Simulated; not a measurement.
## B13C2: gradients before and after relaxing the atoms

Start: a Materials Project structure (computed, not necessarily an observed phase), atoms as given.

```cif
data_B13C2
_symmetry_space_group_name_H-M 'R-3m:H'
_symmetry_Int_Tables_number 166
_cell_length_a 5.6487
_cell_length_b 5.6487
_cell_length_c 12.0875
_cell_angle_alpha 90.000
_cell_angle_beta 90.000
_cell_angle_gamma 120.000
loop_
_atom_site_label
_atom_site_type_symbol
_atom_site_symmetry_multiplicity
_atom_site_Wyckoff_symbol
_atom_site_fract_x
_atom_site_fract_y
_atom_site_fract_z
B1 B 3 b 0.0000 0.0000 0.5000
B2 B 18 h 0.1616 0.8384 0.6418
B8 B 18 h 0.8946 0.1054 0.1132
C C 6 c 0.0000 0.0000 0.6188
```

One atom of each set is listed; the run and its k-mesh use a cell of 15 atoms with edges of 5.18, 5.18, 5.18 Å.

Level of theory: DFT, PBE, plane waves and PAW (field gradients read without the response of the frozen cores, which leaves them typically 4 to 6 % off), scalar-relativistic, 420 eV cutoff, Γ-centred 7×7×7 k-points, Fermi–Dirac smearing 0.05 eV.

The largest force at the start is 0.27 eV/Å. Relaxing the ions at fixed cell moves them by 0.007 Å at most (atom 14, C) and 0.003 Å rms. End positions:

B1 (0.0000, 0.0000, 0.5000)
B2 (0.1618, 0.8382, 0.6418)
B8 (0.8946, 0.1054, 0.1133)
C (0.0000, 0.0000, 0.6194)

```
site  moved (Å)                 first shell before                  first shell after  V_zz before (10²¹ V/m²)  η before
  B1      0.000          2 C at 1.44 Å, angle 180°          2 C at 1.44 Å, angle 180°                    -5.63      0.00
  B2      0.002  1 C at 1.61 Å, 5 B at 1.78–1.81 Å  1 C at 1.61 Å, 5 B at 1.78–1.81 Å                    -0.59      0.87
  B8      0.001                 6 B at 1.76–1.81 Å                 6 B at 1.76–1.81 Å                    -0.64      0.04
   C      0.007                 4 B at 1.44–1.61 Å                 4 B at 1.44–1.61 Å                    -1.21      0.00
```

Task: What are V_zz and η after the relaxation?

Result: 

```tsv
site	V_zz after	η after	change of V_zz
B1	-5.59	0.00	+0.04
B2	-0.59	0.89	0.00
B8	-0.65	0.05	-0.01
C	-1.14	0.00	+0.07
```

The largest change of V_zz is on C, from -1.21 to -1.14. In per cent, |V_zz| changes by -1 on B (all sites that start above 2).

The run finds no gap above 0.1 eV (a metal, or nearly one), so the gradients can move by 10 % or more with the k-mesh.

Of two timed runs behind this (inputs of 15 atoms), the shorter took 7.5 s of wall time and the longer 15 s, on one thread of AMD EPYC 9R14 (Zen 4). Launch command: `dft run input.yaml --threads 1 --pin off --max-ram 3072MiB --backend cpu --events-out ev --progress --plain --runs-dir out`. The hosts were shared, and the program was a development build.
